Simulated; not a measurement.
## Zn: the effect of target pressure

Crystal: Zn.

```
CELL_PARAMETERS angstrom
-1.56904 1.56904 1.56904
1.56904 -1.56904 1.56904
1.56904 1.56904 -1.56904
ATOMIC_POSITIONS crystal
Zn 0.00000 0.00000 0.00000
```

This isn't the form of Zn at room conditions, which is hcp.

Alike in all runs:

| Property | Result |
| --- | --- |
| Program | unnamed code |
| Task | relaxation of cell and atoms |
| Functional | PBEsol |
| Potentials or basis | built-in PAW |
| Cutoff | 420 eV (not typed: the program's choice for these potentials) |
| k mesh | 12 × 12 × 12 |
| Occupations | fermi-dirac, width 0.05 eV |
| Spin | no spin polarisation |

Each run relaxes the cell or the atoms first.

```csv
target pressure,relaxed volume (Å³/atom)
0 GPa,14.27
2 GPa,13.95
5 GPa,?
10 GPa,13.00
20 GPa,12.17
30 GPa,11.58
```

Task: What does the run with target pressure 5 GPa give?

Result: Relaxed volume 13.55 Å³/atom.

Worked out: In Murnaghan's law V^(-B') rises as a straight line in P. The other rows fit best with B' = 4.6, V0 = 14.27 Å³/atom and B0 = 86 GPa, which gives 13.55 Å³/atom at 5 GPa, against the run's 13.55.

Caveats: the plane-wave basis is chosen anew once the cell has moved, so the energies of steps on either side of that aren't comparable; the PAW data sets come from PBE, with cores solved anew for the run's functional, which leaves a small shift of forces and pressure; the volume moved by over 15 % (some runs).

Timing: 6 timed runs behind this (PBEsol cell relaxation) took 3.1 to 4.2 s of wall time each (median 3.6 s), on 2 threads of Arm Neoverse V1. Launch command: `dft run input.yaml --threads 2 --pin off --max-ram 5632MiB --backend cpu --events-out ev --progress --plain --runs-dir out`. The hosts were shared, and the program was a development build.
